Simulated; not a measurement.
The elements of this relaxed crystal are hidden behind letters.

```
lattice vectors (Å)
   4.7531    0.0000    0.0000
  -2.3766    4.1163    0.0000
   0.0000    0.0000    5.6442
fractional positions
X 0.3333 0.6667 0.7500
X 0.6667 0.3333 0.2500
X 0.0000 0.0000 0.0000
X 0.0000 0.0000 0.5000
Z 0.3333 0.6667 0.2500
Z 0.6667 0.3333 0.7500
```

Theory: DFT PBE, scalar-relativistic, plane waves, PAW. The final run on the 6-atom cell used 420 eV, a Γ-centred 12×12×8 mesh, 0.10 eV smearing and no spin polarisation.

| Item | Value |
| --- | --- |
| Space group | P6_3/mmc (No. 194) |
| Conventional cell | a = 4.753 Å, c = 5.644 Å |
| Volume per atom | 18.41 Å³ |
| Density | 6.45 g/cm³ |
| Formation energy | −0.33 eV/atom |
| Gap on the 12×12×8 mesh of the 6-atom cell | 0 eV (a metal) |

Energies are uncorrected and count from the elements' standard states at the same level.

Q: X is a d-block element of period 4 and Z is a p-block element of period 5. Which elements are they?

A: X = Ti, Z = Sn, so the formula is Ti2Sn, here in the Ni2In type. Density times volume gives a mean mass of 6.45 × 18.41/1.6605 = 71.5 u per atom, and this set has 71.5 u. Among the elements that the hints allow, noble gases aside, only these give it. Ti on a site of symmetry -6m2 has 5 Sn at 2.74–2.82 Å and 6 Ti at 3.09 Å; Ti on a site of symmetry -3m has 2 Ti at 2.82 Å, 6 Sn at 3.09 Å and 6 Ti at 3.09 Å; around Sn lie 5 Ti at 2.74–2.82 Å and 6 Ti at 3.09 Å.

A structure relaxed within its symmetry needn't be a true minimum.

Wall times with 6 atoms in the input, where recorded: PBE single point (2 runs), 10 to 68 s each; PBE cell relaxation (2 runs), 63 s to 3.6 min each. They ran on one thread of Intel Xeon at 2.5 GHz (Skylake/Cascade Lake). Launch command: `dft run input.yaml --threads 1 --pin off --max-ram 2560MiB --backend cpu --events-out ev --progress --plain --runs-dir out`. Each time covers all that its run computed. The hosts were shared, so the times are rough. The program was a development build.
